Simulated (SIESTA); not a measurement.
The system is SrNbO3.

```
CELL_PARAMETERS angstrom
4.06969 0.00000 0.00000
0.00000 4.06969 0.00000
0.00000 0.00000 4.06969
ATOMIC_POSITIONS crystal
Nb 0.00000 0.00000 0.00000
Sr 0.50000 0.50000 0.50000
O 0.50000 0.00000 0.00000
O 0.00000 0.00000 0.50000
O 0.00000 0.50000 0.00000
```

The cell comes from a database or a generator and needn't be the stable form of this composition.

* Program: SIESTA 5.4.2
* Task: single point
* Functional: PBEsol
* Potentials or basis: PseudoDojo 0.4 standard (PBEsol files)
* Basis: DZP (energy shift 0.003 Ry; two zetas on semicore shells; d shell added on Sr)
* Grid cutoff: 800 Ry
* Energy shift: 0.003 Ry
* k mesh: 7 × 7 × 7
* Occupations: fermi-dirac, width 0.05 eV
* Spin: no spin polarisation

On this cell: pressure -3.2 GPa; largest force zero by symmetry; band gap on the k mesh none (metal or under the smearing width).

The same run follows on a disturbed copy (atoms moved at random, drawn with an rms of 0.05 Å):

```
CELL_PARAMETERS angstrom
4.06969 0.00000 0.00000
0.00000 4.06969 0.00000
0.00000 0.00000 4.06969
ATOMIC_POSITIONS crystal
Nb 0.00085 0.99065 0.00649
Sr 0.50079 0.51509 0.49518
O 0.50953 0.98496 0.00450
O 0.99426 0.99784 0.50332
O 0.98366 0.50068 0.98868
```

Task: What changes?

Result: The energy (extrapolated to zero smearing) moves by +16.2 meV/atom; pressure -2.8 GPa; largest force 1.006 eV/Å; band gap on the k mesh none (metal or under the smearing width).

Forces in eV/Å, atoms in the order of the input:
```
Nb   0.132  0.777 -0.550
Sr   0.078 -0.172  0.134
O   -0.987  0.178  0.067
O    0.289 -0.073 -0.017
O    0.487 -0.708  0.367
```

Stress tensor (GPa, compression positive):
```
-2.79 -0.05  0.00
-0.05 -2.67 -0.06
 0.00 -0.06 -2.99
```

Caveats: the basis of atomic orbitals isn't converged, which shifts pressures, moduli and gaps; an odd number of electrons without spin polarisation forces a metal; a magnetic or distorted state may lie lower.

Time and hardware: two timed runs behind this (PBEsol single point; inputs of 5 atoms) took 2.1 min of wall time each, on one thread of Arm Neoverse V1. Launch command of the longer: `siesta < SrNbO3.fdf > SrNbO3.out 2>&1`. The hosts were shared, so the times are rough.
